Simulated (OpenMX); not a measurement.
# Nb (Im-3m) in OpenMX: further runs

Runs on Nb. Level: PBE. Tasks: band structure.

Program: OpenMX 3.8.5. These are calculated values, not measurements. Logs are shortened: lines on timing, memory, paths and dates and some standing lists are left out, and cuts for length are marked.

**1. The structure**

Symmetry: Im-3m, No. 229, cubic system. The conventional cell has a = 3.328 Å, b = 3.328 Å, c = 3.328 Å, α = 90.00°, β = 90.00°, γ = 90.00°. Nb (site symmetry m-3m) has 8 Nb at 2.88 Å as nearest neighbours.

**2. Band structure, PBE**

Input file Nb.dat:

```
System.CurrrentDirectory             ./
System.Name                          Nb
DATA.PATH                            ./DFT_DATA13
level.of.stdout                      1
level.of.fileout                     0
Species.Number                       1
<Definition.of.Atomic.Species
  Nb  Nb7.0-s2p1d1           Nb_PBE13
Definition.of.Atomic.Species>

Atoms.Number                         1
Atoms.SpeciesAndCoordinates.Unit     FRAC
<Atoms.SpeciesAndCoordinates
    1  Nb    0.0000000000    0.0000000000    0.0000000000   6.500  6.500
Atoms.SpeciesAndCoordinates>

Atoms.UnitVectors.Unit               Ang
<Atoms.UnitVectors
    -1.6639500000    1.6639500000    1.6639500000
     1.6639500000   -1.6639500000    1.6639500000
     1.6639500000    1.6639500000   -1.6639500000
Atoms.UnitVectors>

scf.XcType                           GGA-PBE
scf.SpinPolarization                 off
scf.ElectronicTemperature            580.226
scf.energycutoff                     400.0
scf.maxIter                          100
scf.EigenvalueSolver                 band
scf.Kgrid                            9 9 9
scf.Mixing.Type                      rmm-diisk
scf.Init.Mixing.Weight               0.05
scf.Min.Mixing.Weight                0.001
scf.Max.Mixing.Weight                0.3
scf.Mixing.History                   25
scf.Mixing.StartPulay                8
scf.criterion                        1.0e-8
scf.stress.tensor                    on
MD.Type                              nomd
Band.dispersion                      on
Band.Nkpath                          6
<Band.kpath
   13   0.000000  0.000000  0.000000    0.500000 -0.500000  0.500000  G H
    9   0.500000 -0.500000  0.500000    0.000000  0.000000  0.500000  H N
    9   0.000000  0.000000  0.500000    0.000000  0.000000  0.000000  N G
   11   0.000000  0.000000  0.000000    0.250000  0.250000  0.250000  G P
   11   0.250000  0.250000  0.250000    0.500000 -0.500000  0.500000  P H
    6   0.250000  0.250000  0.250000    0.000000  0.000000  0.500000  P N
Band.kpath>
```

Potentials or basis: OpenMX 2013 PBE set, Nb7.0-s2p1d1, grid cutoff 400 Ry.

On the command line:

```
$ openmx Nb.dat -nt 1 > Nb.std
```

Nb.out:

```text
Required cutoff energy (Ryd) for 3D-grids = 400.0000
      Used cutoff energy (Ryd) for 3D-grids = 391.2980, 391.2980, 391.2980
  Num. of grids of a-, b-, and c-axes = 28, 28, 28

  Num.Grid1.    28
  Num.Grid2.    28
  Num.Grid3.    28

  Cell_Volume =    124.359026819732 (Bohr^3)
  GridVol     =      0.005665043131 (Bohr^3)
  Cell vectors (bohr) of the grid cell (gtv)
    gtv_a = -0.112300341382,  0.112300341382,  0.112300341382
    gtv_b =  0.112300341382, -0.112300341382,  0.112300341382
    gtv_c =  0.112300341382,  0.112300341382, -0.112300341382
    |gtv_a| =  0.194509896981
    |gtv_b| =  0.194509896981
    |gtv_c| =  0.194509896981

***********************************************************

***********************************************************
                  SCF history at MD= 1
***********************************************************

   SCF=   1  NormRD=  1.000000000000  Uele= -14.050242330525
   SCF=   2  NormRD=  0.252850608365  Uele= -14.058975251601
   SCF=   3  NormRD=  0.239400473539  Uele= -14.067340865334
   SCF=   4  NormRD=  0.167892011217  Uele= -14.111657430840
   SCF=   5  NormRD=  0.117763775175  Uele= -14.142017900118
   SCF=   6  NormRD=  0.082617655780  Uele= -14.162818282095
   SCF=   7  NormRD=  0.057971276799  Uele= -14.177069269594
   SCF=   8  NormRD=  0.040684528067  Uele= -14.186833151555
   SCF=   9  NormRD=  0.000625653423  Uele= -14.208643620299
   SCF=  10  NormRD=  0.000009106093  Uele= -14.208070057190
   SCF=  11  NormRD=  0.000002174913  Uele= -14.208075339070
   SCF=  12  NormRD=  0.000000150267  Uele= -14.208074922385
   SCF=  13  NormRD=  0.000000016408  Uele= -14.208074787184
   SCF=  14  NormRD=  0.000000000255  Uele= -14.208074770722
   SCF=  15  NormRD=  0.000000000007  Uele= -14.208074770469

***********************************************************
        Total energy (Hartree) at MD = 1
***********************************************************

  Uele.        -14.208074770469

  Ukin.         18.061383514426
  UH0.        -808.552257070727
  UH1.           0.001740013471
  Una.         -30.188298598201
  Unl.           7.457862546615
  Uxc0.         -4.420685135089
  Uxc1.         -4.420685135089
  Ucore.       763.547617222232
  Uhub.          0.000000000000
  Ucs.           0.000000000000
  Uzs.           0.000000000000
  Uzo.           0.000000000000
  Uef.           0.000000000000
  UvdW           0.000000000000
  Utot.        -58.513322642361

  Note:

  Utot = Ukin+UH0+UH1+Una+Unl+Uxc0+Uxc1+Ucore+Uhub+Ucs+Uzs+Uzo+Uef+UvdW

  Uene:   band energy
  Ukin:   kinetic energy
  UH0:    electric part of screened Coulomb energy
  UH1:    difference electron-electron Coulomb energy
  Una:    neutral atom potential energy
  Unl:    non-local potential energy
  Uxc0:   exchange-correlation energy for alpha spin
  Uxc1:   exchange-correlation energy for beta spin
  Ucore:  core-core Coulomb energy
  Uhub:   LDA+U energy
  Ucs:    constraint energy for spin orientation
  Uzs:    Zeeman term for spin magnetic moment
  Uzo:    Zeeman term for orbital magnetic moment
  Uef:    electric energy by electric field
  UvdW:   semi-empirical vdW energy

  (see also PRB 72, 045121(2005) for the energy contributions)

  Chemical potential (Hartree)      -0.238041483537

***********************************************************
           Eigenvalues (Hartree) of SCF KS-eq.
***********************************************************

   Chemical Potential (Hatree) =  -0.23804148353730
   Number of States            =  13.00000000000007
   Eigenvalues
              Up-spin           Down-spin

   kloop=0
   k1=  -0.44444 k2=  -0.44445 k3=  -0.44444

    1   -2.23103697642406  -2.23103697642406
    2   -1.37359516961210  -1.37359516961210
    3   -1.37359503820606  -1.37359503820606
    4   -1.36618954768999  -1.36618954768999
    5   -0.36668102634501  -0.36668102634501
    6   -0.36668087782720  -0.36668087782720
    7   -0.14633597111612  -0.14633597111612
    8   -0.06539901803084  -0.06539901803084
    9   -0.06539773776196  -0.06539773776196
   10    0.37557836555412   0.37557836555412

   kloop=1
   k1=  -0.44444 k2=  -0.44445 k3=  -0.33333

    1   -2.23266032810520  -2.23266032810520
    2   -1.37868836764075  -1.37868836764075
    3   -1.37027214082048  -1.37027214082048
    4   -1.35785553906837  -1.35785553906837
    5   -0.34374615409549  -0.34374615409549
    6   -0.32310975470878  -0.32310975470878
    7   -0.23390361135258  -0.23390361135258
    8   -0.13086744507221  -0.13086744507221
    9   -0.05553382685285  -0.05553382685285
   10    0.23683682339148   0.23683682339148

   [... 362 further k-points ...]

   kloop=364
   k1=   0.00000 k2=  -0.00000 k3=   0.00000

    1   -2.24476973016723  -2.24476973016723
    2   -1.34147450373551  -1.34147450373551
    3   -1.34147447386133  -1.34147447386133
    4   -1.34136381594575  -1.34136381594575
    5   -0.46292052114620  -0.46292052114620
    6   -0.23856723075090  -0.23856723075090
    7   -0.23799987721508  -0.23799987721508
    8   -0.23799984460233  -0.23799984460233
    9   -0.13135627820613  -0.13135627820613
   10   -0.13135625390221  -0.13135625390221

***********************************************************
                   Mulliken populations
***********************************************************

  Total spin moment (muB)   0.000000000

                    Up spin      Down spin     Sum           Diff
      1   Nb      6.500000000  6.500000000  13.000000000   0.000000000

 Sum of MulP: up   =     6.50000 down          =     6.50000
              total=    13.00000 ideal(neutral)=    13.00000

  Decomposed Mulliken populations

    1   Nb          Up spin      Down spin     Sum           Diff
            multiple
  s           0    1.000278365  1.000278365   2.000556731   0.000000000
   sum over m      1.000278365  1.000278365   2.000556731   0.000000000
  s           1    0.409183128  0.409183128   0.818366257   0.000000000
   sum over m      0.409183128  0.409183128   0.818366257   0.000000000
   sum over m+mul  1.409461494  1.409461494   2.818922987   0.000000000
  px          0    0.998790478  0.998790478   1.997580957   0.000000000
  py          0    0.998790478  0.998790478   1.997580956   0.000000000
  pz          0    0.998790478  0.998790478   1.997580957   0.000000000
   sum over m      2.996371435  2.996371435   5.992742869   0.000000000
   sum over m+mul  2.996371435  2.996371435   5.992742869   0.000000000
  d3z^2-r^2   0    0.373794356  0.373794356   0.747588711   0.000000000
  dx^2-y^2    0    0.373794319  0.373794319   0.747588638   0.000000000
  dxy         0    0.448859458  0.448859458   0.897718916   0.000000000
  dxz         0    0.448859468  0.448859468   0.897718936   0.000000000
  dyz         0    0.448859471  0.448859471   0.897718943   0.000000000
   sum over m      2.094167072  2.094167072   4.188334144   0.000000000
   sum over m+mul  2.094167072  2.094167072   4.188334144   0.000000000

***********************************************************
       xyz-coordinates (Ang) and forces (Hartree/Bohr)
***********************************************************

<coordinates.forces
  1
    1    Nb     0.00000   0.00000   0.00000  -0.000000000000  0.000000000000  0.000000000000
coordinates.forces>

***********************************************************
       Fractional coordinates of the final structure
***********************************************************

     1     Nb     0.00000000000000   0.00000000000000   0.00000000000000
```

Nb.std:

```text
*******************************************************
 Welcome to OpenMX   Ver. 3.8.5
 Copyright (C), 2002-2014, T. Ozaki
 OpenMX comes with ABSOLUTELY NO WARRANTY.
 This is free software, and you are welcome to
 redistribute it under the constitution of the GNU-GPL.
*******************************************************
[... 211 lines left out ...]
  Uzs   =       0.000000000000
  Uzo   =       0.000000000000
  Uef   =       0.000000000000
  UvdW  =       0.000000000000
  Utot  =     -58.513322642361

*******************************************************
             MD or geometry opt. at MD = 1
*******************************************************

outputting data on grids to files...

The calculation was normally finished.
```

Wall time 20 s (1 thread of AMD EPYC 7R43 (Zen 3), shared host); peak memory 0.26 GiB.

These settings aren't checked as converged: the numbers below hold their error.

Results:

```
Free energy             : -1592.2351 eV
Pressure                : -7.2 GPa
Band gap along the path : none (metal or under the smearing width)
```

Caveat: the basis of atomic orbitals isn't converged, which shifts pressures, moduli and gaps.

**3. Band structure, PBE**

Changes to Nb.dat since step 2:

```diff
@@ -7,3 +7,3 @@
 <Definition.of.Atomic.Species
-  Nb  Nb7.0-s2p1d1           Nb_PBE13
+  Nb  Nb7.0-s3p2d1           Nb_PBE13
 Definition.of.Atomic.Species>
```

Potentials or basis: OpenMX 2013 PBE set, Nb7.0-s3p2d1, grid cutoff 400 Ry.

On the command line:

```
$ openmx Nb.dat -nt 1 > Nb.std
```

It took 31 s on 1 thread of AMD EPYC 7R43 (Zen 3), shared host; peak memory 0.35 GiB.

It converged, with:

```
Free energy             : -1592.6651 eV
Pressure                : -1.3 GPa
Band gap along the path : none (metal or under the smearing width)
```

Levels at the corners of the path, in eV from the Fermi level:
```tsv
point	band 4	band 5	band 6	band 7	band 8	band 9
Γ	-29.92	-5.83	0.28	0.29	0.29	3.18
H	-30.74	-3.59	-3.59	5.32	5.33	5.33
N	-29.95	-3.62	-1.61	2.23	3.15	3.81
Γ	-29.92	-5.83	0.28	0.29	0.29	3.18
P	-30.59	-1.11	-1.10	-1.10	3.91	3.91
H|P	-30.74	-3.59	-3.59	5.32	5.33	5.33
N	-29.95	-3.62	-1.61	2.23	3.15	3.81
```

Caveat: the basis of atomic orbitals isn't converged, which shifts pressures, moduli and gaps.

[end of part 1 of 2]
